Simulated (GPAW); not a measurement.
CSO:

```
S O C
1.0
     3.29399    1.90179    2.02352
    -3.29399    1.90179    2.02352
     0.00000   -3.80357    2.02352
S O C
1 1 1
Direct
  0.54100 0.54100 0.54100
  0.99149 0.99149 0.99149
  0.79770 0.79770 0.79770
```

The cell comes from a database or a generator and needn't be the stable form of this composition.

Base run:

- Program: GPAW 26.7.0
- Functional: PBE
- Potentials or basis: GPAW PAW data sets (gpaw-data 1.2.1)
- Cutoff: 800 eV
- Basis: pw
- k mesh: 5 × 5 × 5
- Occupations: fermi-dirac, width 0.05 eV
- Spin: no spin polarisation

Its results: band gap on the k mesh 4.96 eV, indirect (least direct gap 5.08 eV); pressure 0.2 GPa; largest force 0.810 eV/Å.

Problem. The run is repeated on the same cell with these changes: functional from PBE to LDA; potentials or basis from GPAW PAW data sets (gpaw-data 1.2.1) to the program's PAW data sets (release 1.2.1) made for this functional. What comes out?

Solution. Band gap on the k mesh 4.83 eV, indirect (least direct gap 4.96 eV); pressure -2.2 GPa; largest force 1.174 eV/Å.

Caveats: forces of over 1 eV/Å show positions far from the minimum, so gaps and moduli don't describe the material at rest (some runs).

A k mesh can miss the band edges.

Wall times with 3 atoms in the input: LDA band structure, 81 s; PBE band structure, 84 s. They ran on one thread of AMD EPYC 7B13 (Zen 3). This isn't a like-for-like benchmark. The hosts were shared with other jobs, which can slow a run.
